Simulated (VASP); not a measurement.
Wanted: the native input for a VASP 6.6.1 run.

| Property | Result |
| --- | --- |
| Task | single point |
| Functional | PBE |
| Potentials or basis | VASP PAW PBE potentials, release 64 (Mg, O) |
| Cutoff | 520 eV |
| k mesh | 6 × 6 × 6 |
| Occupations | gaussian, width 0.014 eV |
| Spin | no spin polarisation |
| Further INCAR settings | ALGO = Normal; EDIFF = 1e-07; NBANDS = 40 |

The structure of MgO2 lies in POSCAR:

```
MgO2
1.0
    4.8286124700      0.0000000000      0.0000000000
    0.0000000000      4.8286124700      0.0000000000
    0.0000000000      0.0000000000      4.8286124700
Mg O
4 8
Direct
    0.0000000000      0.0000000000      0.0000000000
    0.5000000000      0.0000000000      0.5000000000
    0.5000000000      0.5000000000      0.0000000000
    0.0000000000      0.5000000000      0.5000000000
    0.5894244400      0.9105755600      0.0894244400
    0.9105755600      0.0894244400      0.5894244400
    0.0894244400      0.5894244400      0.9105755600
    0.4105755600      0.4105755600      0.4105755600
    0.5894244400      0.5894244400      0.5894244400
    0.9105755600      0.4105755600      0.0894244400
    0.0894244400      0.9105755600      0.4105755600
    0.4105755600      0.0894244400      0.9105755600
```

The cell is a database's computed one.

One way to write it, as run:

INCAR

```
PREC = Accurate
ENCUT = 520
EDIFF = 1E-7
ISMEAR = 0
SIGMA = 0.014
LREAL = F
LASPH = T
NELM = 100
ALGO = Normal
ISIF = 2
LWAVE = F
LCHARG = F
GGA = PE
NBANDS = 40
```

KPOINTS

```
Automatic mesh
0
Gamma
  6 6 6
```

Potentials or basis: VASP PAW PBE potentials, release 64 (Mg, O).

Run with:

```console
$ cat potpaw_PBE.64/Mg/POTCAR potpaw_PBE.64/O/POTCAR > POTCAR
$ mpirun -np 1 vasp_std > vasp.out
```

Results of the run:

- Pressure: 5.3 GPa
- Largest force: 0.086 eV/Å
- Band gap on the k mesh: 3.95 eV, indirect (least direct gap 4.08 eV)

Run time: 49 s on 1 thread of Intel(R) Xeon(R) 6975P-C (Granite Rapids), on a shared host, peak memory 0.24 GiB.
